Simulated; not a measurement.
Crystal: VSe2.

```xyz
3
Lattice="3.3550 0.0000 0.0000 -1.6775 2.9055 0.0000 0.0000 0.0000 6.1340" Properties=species:S:1:pos:R:3 pbc="T T T"
Se    1.6775    0.9685    4.6005
Se    0.0000    1.9370    1.5335
V     0.0000    0.0000    0.0000
```

Program: an electronic-structure code. Alike in all runs: task band structure; potentials or basis all-electron LAPW, scalar-relativistic; spin collinear, ferromagnetic start; cell as given; k mesh 9 × 9 × 5; cutoff (eV) 270; smearing fermi-dirac 0.05 eV; basis error allowed 0.002 eV/atom.

**Question.** Order these runs on this cell by their pressure, lowest first.
A. level PBEsol
B. level LDA
C. level r2SCAN

**Answer.** B (-5.0 GPa), A (-1.6 GPa), C (3.9 GPa).

Caveats: the starting moments weren't kept (some runs); this functional lacks dispersion, which binds the layers, so the pressure and a relaxed spacing across them are unreliable (some runs).

Timing: 3 timed runs behind this (inputs of 3 atoms) took 40 to 52 s of wall time each, on 4 threads of Intel Xeon Platinum 8375C (Ice Lake). The hosts were shared with other jobs. The program was a development build.
